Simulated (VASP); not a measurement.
Set up this calculation in VASP 6.6.1, as the native input.

```yaml
Task: relaxation of cell and atoms
Functional: PBE
Dispersion: D3(BJ)
Potentials_or_basis: VASP PAW PBE potentials, release 64 (Zr_sv, Si, S)
Cutoff: 600 eV
k_mesh: 10 × 10 × 6
Occupations: methfessel-paxton, width 0.1 eV
Spin: no spin polarisation
Further_INCAR_settings: ALGO = Normal; EDIFF = 1e-07; IBRION = 2; EDIFFG = -0.005; NSW = 90; ISIF = 3
```

The structure of ZrSiS lies in POSCAR:

```
ZrSiS                                   
1.0
    3.5141266648      0.0000000000     -0.0000000000
    0.0000000000      3.5141266648      0.0000000000
   -0.0000000000      0.0000000000      8.0402159701
  Zr              Si              S             
     2     2     2
Direct
     0.0000000000000000    0.5000000000000000    0.2701925267794326
     0.5000000000000000    1.0000000000000000    0.7298074732205674
     1.0000000000000000    0.0000000000000000    0.0000000000000000
     0.5000000000000000    0.5000000000000000    0.0000000000000000
     0.0000000000000000    0.5000000000000000    0.6205555227063945
     0.5000000000000000    0.0000000000000000    0.3794444772936056
```

The input as run:

INCAR

```
  PREC = Accurate
  ENCUT = 600
  EDIFF = 1E-7
  ISMEAR = 1
  SIGMA = 0.1
  LREAL = F
  LASPH = T
  NELM = 80
  ALGO = Normal
  ISIF = 3
  LWAVE = F
  LCHARG = F
  GGA = PE
  IVDW = 12
  IBRION = 2
  NSW = 90
  EDIFFG = -0.005
  KPAR = 2
```

KPOINTS

```
regular mesh
0
Gamma
  10 10 6
```

Potentials or basis: VASP PAW PBE potentials, release 64 (Zr_sv, Si, S).

Command:

```sh
$ cat potpaw_PBE.64/Zr_sv/POTCAR potpaw_PBE.64/Si/POTCAR potpaw_PBE.64/S/POTCAR > POTCAR
$ mpirun -np 2 vasp_std > vasp.out
```

Results of the run:

| Item | Value |
| --- | --- |
| Relaxed volume | 16.54 Å³/atom |
| Relaxed cell | a = 3.514 Å, b = 3.514 Å, c = 8.038 Å, α = 90.00°, β = 90.00°, γ = 90.00° |
| Space group after relaxing (to 0.05 Å) | P4/nmm (No. 129) |
| Energy gained by relaxing | 0.0 meV/atom |
| Ionic steps | 3 |
| Pressure after relaxing | 0.0 GPa |
| Band gap on the k mesh | none (metal or under the smearing width) |
| Dispersion energy per atom | -0.489 eV |

Caveat: pairwise dispersion overbinds metals, which lowers pressure and volume.

Run time: 3.1 min on 2 MPI ranks on Intel(R) Xeon(R) Platinum 8488C (Sapphire Rapids), on a shared host, peak memory 0.39 GiB a rank.
